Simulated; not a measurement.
# Random displacements in Nb₂O₅

All numbers below come from an electronic-structure code, DFT PBEsol, scalar-relativistic, plane waves, PAW. The runs took a 420 eV cutoff, a Γ-centred 8×8×6 mesh and Gaussian smearing (0.05 eV). No spin polarisation. Energies are free energies at this smearing, counted from the undisturbed cell; pressure is positive in compression.

Zero of the scan (relaxed at this level; it needn't be the usual structure):

```
Nb O
1.0
     2.98075   -2.54495    0.00800
     2.98075    2.54495    0.00800
    -2.68696    0.00000    5.07490
Nb O
2 5
Direct
  0.76627 0.85137 0.70738
  0.14863 0.23373 0.29262
  0.72293 0.27707 0.50000
  0.21809 0.63755 0.65087
  0.11214 0.24251 0.95965
  0.75749 0.88786 0.04035
  0.36245 0.78191 0.34913
```

The atoms are displaced (Å, in the unstrained cell):

| atom | ux | uy | uz |
| --- | --- | --- | --- |
| Nb1 | 0.017 | 0.125 | 0.070 |
| Nb2 | 0.080 | -0.023 | -0.038 |
| O3 | 0.007 | 0.019 | -0.025 |
| O4 | -0.021 | 0.073 | 0.032 |
| O5 | 0.086 | 0.020 | 0.047 |
| O6 | -0.116 | -0.075 | -0.056 |
| O7 | -0.053 | -0.140 | -0.031 |

Strain (Voigt, engineering shear): (-0.0400, -0.0038, -0.0390, -0.0055, -0.0062, 0.0122).

What are the energy change, the stress and the forces?

ΔE = 173.8 meV/atom; stress (xx, yy, zz, yz, xz, xy; compression positive) (18.32, 5.90, 47.02, -6.41, -0.84, 0.50) GPa; gap on the mesh 1.86 eV.
```csv
atom,Fx (eV/Å),Fy,Fz
Nb1,-0.16,-1.18,-4.95
Nb2,-2.49,-0.58,4.95
O3,-0.68,-0.26,0.44
O4,0.45,0.03,0.07
O5,1.29,0.07,-3.13
O6,-0.12,-0.01,2.99
O7,1.71,1.93,-0.38
```

Cost: 1 run of about 0.69 core-minutes, on Arm Neoverse V2 (shared hosts).